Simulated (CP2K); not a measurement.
Runs of CP2K 2026.2 on LiPb. Symmetry: R-3m, No. 166, trigonal system. The conventional cell has a = 4.987 Å, b = 4.987 Å, c = 6.188 Å, α = 90.00°, β = 90.00°, γ = 120.00°. Pb (site symmetry -3m) has 8 Li at 3.06 to 3.09 Å as nearest neighbours. Around Li (site symmetry -3m) lie 8 Pb at 3.06 to 3.09 Å. 

```tsv
level	cutoff of the non-local correlation (Ry)	gap on the mesh (eV)	pressure (GPa)
BEEF-vdW	300	none	1.3
PBE	-	none	1.5
MS2	-	none	2.0
PBEsol	-	none	1.0
WC	-	none	1.3
HLE16	-	none	(a)
LDA	-	none	(b)
```

Alike in all rows: task atomic charges; potentials or basis POTENTIAL_UZH Pb GTH-PBE-q4, Li GTH-PBE-q3; TZVP-MOLOPT-PBE-GTH basis; no spin polarisation; cell as given; k mesh 8 × 8 × 8; smearing fermi-dirac 0.05 eV.

Task: Fill in the values left out.

Result: (a) -4.9; (b) 0.6.

Caveats: the basis of atomic orbitals isn't converged, which shifts pressures, moduli and gaps; the potentials were made for another functional, which shifts forces and pressure (some runs); the potentials were made for a functional far from this one (some runs).

A k mesh can miss the band edges, and the runs leave out spin-orbit coupling on Pb.

A gap of «none» marks a metal or a gap under the smearing width.

Run times: 7 timed runs behind this (inputs of 2 atoms) took 14 to 33 s of wall time each (median 15 s), on one thread of Arm Neoverse V2. Launch command: `OMP_NUM_THREADS=1 cp2k.psmp -i lipb_charges.inp -o lipb_charges.out`. The hosts were shared with other jobs.
